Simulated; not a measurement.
Crystal: CdTe.

```xyz
2
Lattice="0.0000 3.2050 3.2050 3.2050 0.0000 3.2050 3.2050 3.2050 0.0000" Properties=species:S:1:pos:R:3 pbc="T T T"
Te    4.8075    4.8075    4.8075
Cd    0.0000    0.0000    0.0000
```

Program: an electronic-structure code. Alike in all runs: potentials or basis all-electron LAPW, scalar-relativistic; no spin polarisation; cell as given; k mesh 7 × 7 × 7; cutoff (eV) 260; basis error allowed 0.001 eV/atom.

Order these runs on this cell by their pressure, lowest first.
A. level RPBE; smearing fermi-dirac 0.05 eV
B. level LDA; smearing fermi-dirac 0.05 eV
C. level PBEsol; smearing gaussian 0.1 eV
D. level r2SCAN; smearing fermi-dirac 0.05 eV

B (0.0 GPa), C (1.7 GPa), D (3.2 GPa), A (6.0 GPa).

Not every run made on this cell is shown here.

Timing: 4 timed runs behind this (inputs of 2 atoms) needed 12 to 61 s of wall time each, on one thread of various Arm Neoverse and Intel Xeon processors. The hosts were shared with other jobs. The program was a development build.
